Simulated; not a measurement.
**Ca₂AsI: what changed settings do**

The reference input for the program (plane-wave DFT with PAW):

```yaml
crystal:
  lattice:
    - [2.1984991988, 1.2693041043, 7.43]
    - [-2.1984991988, 1.2693041043, 7.43]
    - [0.0, -2.5386082085, 7.43]
  atoms:
    - { symbol: Ca, position: [0.2313, 0.2313, 0.2313] }
    - { symbol: Ca, position: [0.7687, 0.7687, 0.7687] }
    - { symbol: As, position: [0.5, 0.5, 0.5] }
    - { symbol: I, position: [0.0, 0.0, 0.0] }
basis:
  ecutwfc: 420
kpoints:
  mp_grid: { grid: [6, 6, 6] }
hamiltonian:
  xc: pbe
scf:
  occupations: { method: gaussian, width: 0.1 }
output:
  forces: true
  stress: true
  eigenvalues: true
```

Command:

```bash
dft run input.yaml --threads 1 --pin off --max-ram 1331MiB --backend cpu --events-out ev --progress --plain --runs-dir out
```

The run converges in 7 SCF iterations on 32 irreducible k-points: pressure 0.30 GPa, largest force 0.008 eV/Å, gap on the sampled k-points 1.55 eV.

Settings here are deliberately varied, not converged. Each trial's input is given as a difference from the reference's; energies are extrapolated to zero smearing where there is one, and pressure is positive in compression. Charged cells sit in a uniform background, and their pressures hang on that convention.

Problem. Trial 1 (origin moved):

```diff
 crystal:
   atoms:
-    - { symbol: Ca, position: [0.2313, 0.2313, 0.2313] }
-    - { symbol: Ca, position: [0.7687, 0.7687, 0.7687] }
-    - { symbol: As, position: [0.5, 0.5, 0.5] }
-    - { symbol: I, position: [0.0, 0.0, 0.0] }
+    - { symbol: Ca, position: [1.0973, 0.7273, 0.2803] }
+    - { symbol: Ca, position: [1.6347, 1.2647, 0.8177] }
+    - { symbol: As, position: [1.366, 0.996, 0.549] }
+    - { symbol: I, position: [0.866, 0.496, 0.049] }
 kpoints:
-  mp_grid: { grid: [6, 6, 6] }
+  mp_grid: { grid: [1, 2, 5] }
 scf:
+  n_extra_bands: 12
+  max_iter: 80
+  convergence: { dr2_threshold: "1e-7 eV" }
+accuracy: low
```

What happens?

Solution. The run converges in 7 SCF iterations on 6 irreducible k-points: energy 58.2 meV per atom above the reference, pressure 0.61 GPa, largest force 0.089 eV/Å, gap on the sampled k-points 1.80 eV. It warns that the SCF threshold is loose for the stress; that the mesh lowers the symmetry.

Problem. Trial 2:

```diff
 basis:
-  ecutwfc: 420
+  ecutwfc: 310
 kpoints:
-  mp_grid: { grid: [6, 6, 6] }
+  mp_grid: { kspacing: 0.94 }
 scf:
-  occupations: { method: gaussian, width: 0.1 }
+  occupations: { method: gaussian, width: "0.02 Ry" }
+  mixing: { beta: 0.17 }
+  initial_density: { chi_scale: 0, normalization: atom }
+  eigensolver: { mixed_precision: false }
+  convergence: { dr2_threshold: "1e-3 eV" }
+  max_iter: 97
```

What does the program give?

Solution. The run converges in 6 SCF iterations on 4 irreducible k-points: energy 172 meV per atom above the reference, pressure 1.17 GPa, largest force 0.164 eV/Å, gap on the sampled k-points 1.52 eV. It warns that the cutoff lies under the recommended one, 420 eV for these potentials; that the SCF threshold is loose for the forces; that not every printed level is settled; that the SCF threshold is loose for the stress.

Problem. Trial 3:

```diff
 kpoints:
-  mp_grid: { grid: [6, 6, 6] }
+  mp_grid: { grid: [1, 1, 1] }
 hamiltonian:
+  hubbard: { sites: [{ species: Xx, l: d, u_eff: 4.0 }] }
 scf:
+  max_iter: 300
```

What does the program give?

Solution. The program refuses the input:

```text
Error: YAML parse error: error: line 17 column 12: hamiltonian.hubbard: `Xx` is not an element symbol (H … Og, case-exact)
```

Next try, with these keys changed back:

```diff
 hamiltonian:
-  hubbard: { sites: [{ species: Xx, l: d, u_eff: 4.0 }] }
```

The run converges in 8 SCF iterations on 1 irreducible k-point: energy 1.45 eV per atom above the reference, pressure 8.10 GPa, largest force 2.590 eV/Å, gap on the sampled k-points 2.61 eV.

Problem. Trial 4 (origin moved):

```diff
 crystal:
   atoms:
-    - { symbol: Ca, position: [0.2313, 0.2313, 0.2313] }
-    - { symbol: Ca, position: [0.7687, 0.7687, 0.7687] }
-    - { symbol: As, position: [0.5, 0.5, 0.5] }
-    - { symbol: I, position: [0.0, 0.0, 0.0] }
+    - { symbol: Ca, position: [0.6193, 1.1493, 1.1253] }
+    - { symbol: Ca, position: [1.1567, 1.6867, 1.6627] }
+    - { symbol: As, position: [0.888, 1.418, 1.394] }
+    - { symbol: I, position: [0.388, 0.918, 0.894] }
 basis:
-  ecutwfc: 420
+  ecutwfc: 200
 kpoints:
-  mp_grid: { grid: [6, 6, 6] }
+  mp_grid: { grid: [3, 3, 3] }
 scf:
-  occupations: { method: gaussian, width: 0.1 }
+  occupations: { method: tetrahedron }
+  lower_state_search: "off"
+  n_extra_bands: 3
+  max_iter: 300
 output:
+  optics: { e_range: [0, 10], sigma: 0.2 }
```

What does the program give?

Solution. The run converges in 11 SCF iterations on 6 irreducible k-points: energy 4.06 eV per atom above the reference, pressure 1.14 GPa (unreliable at so low a cutoff), largest force 0.049 eV/Å (unreliable too), gap on the sampled k-points 1.96 eV. It warns that the printed bands weren't solved further after the SCF; that the cutoff lies under the recommended one, 420 eV for these potentials; that forces and stress under tetrahedra may miss the energy's slope.

Problem. Trial 5:

```diff
+total_charge: 0.25
 scf:
+  max_iter: 80
+  convergence: { dr2_threshold: "1e-10 eV" }
```

What happens?

Solution. The run converges in 13 SCF iterations on 32 irreducible k-points: pressure 1.43 GPa (with the neutralising background of the charged cell), largest force 0.471 eV/Å, no gap.

Time and hardware: 6 of the runs behind this (PBE single point; inputs of 4 atoms) took 2.4 to 27 s of wall time each (median 9.9 s), on one thread (processor not recorded). The program was a development build.
